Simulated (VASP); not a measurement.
Wanted: an ASE script for a VASP 6.6.1 run.

| Property | Result |
| --- | --- |
| Task | single point |
| Functional | PBE |
| Potentials or basis | VASP PAW PBE potentials, release 64 (As, P) |
| Cutoff | 500 eV |
| k mesh | 9 × 9 × 9 |
| Occupations | gaussian, width 0.05 eV |
| Spin | no spin polarisation |
| Further INCAR settings | ALGO = Normal; EDIFF = 1.00e-06 |

The system is AsP.

```
CELL_PARAMETERS angstrom
1.84263 1.06384 3.32627
-1.84263 1.06384 3.32627
0.00000 -2.12769 3.32627
ATOMIC_POSITIONS crystal
As 0.77252 0.77252 0.77252
P 0.22748 0.22748 0.22748
```

The cell comes from a database or a generator and needn't be the stable form of this composition.

One way to write it, as run:

run.py

```python
from ase import Atoms
from ase.calculators.vasp import Vasp
from ase.dft.bandgap import bandgap

atoms = Atoms(
    ['As', 'P'],
    cell=[[1.8426322155, 1.0638442056, 3.3262746275], [-1.8426322155, 1.0638442056, 3.3262746275], [0.0, -2.1276884113, 3.3262746275]],
    scaled_positions=[[0.772523, 0.772523, 0.772523], [0.227477, 0.227477, 0.227477]],
    pbc=True,
)
calc = Vasp(
    directory='calc',
    xc='pbe',
    pp='PBE',
    setups='minimal',
    prec='Accurate',
    encut=500,
    ediff=1e-06,
    ismear=0,
    sigma=0.05,
    lreal=False,
    lasph=True,
    nelm=100,
    algo='Normal',
    isif=2,
    lwave=False,
    lcharg=True,
    lelf=True,
    lvhar=True,
    kpts=[9, 9, 9],
    gamma=True,
)
atoms.calc = calc

print('energy (eV):', atoms.get_potential_energy())
print('free energy (eV):', atoms.get_potential_energy(force_consistent=True))
print('forces (eV/A):')
print(atoms.get_forces())
print('stress (eV/A^3, Voigt):', atoms.get_stress())
print('Fermi level (eV):', calc.get_fermi_level())
gap, top, bottom = bandgap(calc)
print('band gap (eV):', gap, 'from (spin, k, band)', top, 'to', bottom)
```

Potentials or basis: VASP PAW PBE potentials, release 64 (As, P).

Command:

```console
$ python run.py
```

Results of the run:

| Property | Result |
| --- | --- |
| Pressure | -0.3 GPa |
| Largest force | 0.011 eV/Å |
| Band gap on the k mesh | none (metal or under the smearing width) |

Run time: 16 s on 1 thread of Intel(R) Xeon(R) 6975P-C (Granite Rapids) (shared host), peak memory 0.18 GiB.
